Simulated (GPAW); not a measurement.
The system is LiB.

```
B Li
1.0
     4.00970    0.00000    0.00000
    -2.00485    3.47251    0.00000
     0.00000    0.00000    3.09538
B Li
2 2
Direct
  0.00000 0.00000 0.75000
  0.00000 0.00000 0.25000
  0.66667 0.33333 0.75000
  0.33333 0.66667 0.25000
```

The cell comes from a database or a generator and needn't be the stable form of this composition.

- Program: GPAW 26.7.0
- Task: single point
- Functional: PBE
- Potentials or basis: GPAW PAW data sets (gpaw-data 1.2.1)
- Cutoff: 800 eV
- Basis: pw
- k mesh: 8 × 8 × 9
- Occupations: fermi-dirac, width 0.05 eV
- Spin: no spin polarisation

On this cell: pressure 1.3 GPa; largest force under 0.003 eV/Å; band gap on the k mesh none (metal or under the smearing width).

The same run follows on a disturbed copy (atoms moved at random, drawn with an rms of 0.05 Å):

```xyz
4
Lattice="4.0097 0.0000 0.0000 -2.0049 3.4725 0.0000 0.0000 0.0000 3.0954" Properties=species:S:1:pos:R:3 pbc="T T T"
B     0.0005    0.0296    2.3384
B    -0.0040   -0.0413    0.7559
Li    1.9571    1.1635    2.3219
Li    0.0066    2.2976    0.7653
```

Question: What changes?

Answer: The energy (extrapolated to zero smearing) moves by +9.5 meV/atom; pressure 1.5 GPa; largest force 1.414 eV/Å; band gap on the k mesh none (metal or under the smearing width).

Forces on the atoms (eV/Å):
```
B   -0.154 -0.292 -1.375
B    0.051  0.284  1.376
Li   0.187  0.056  0.022
Li  -0.083 -0.049 -0.023
```

Stress tensor (GPa, compression positive):
```
 1.49  0.11 -0.03
 0.11 -0.63 -0.33
-0.03 -0.33  3.63
```

Of two timed runs behind this (PBE single point; inputs of 4 atoms), the shorter took 26 s of wall time and the longer 1.7 min, on one thread of Arm Neoverse V2. The hosts were shared with other jobs.
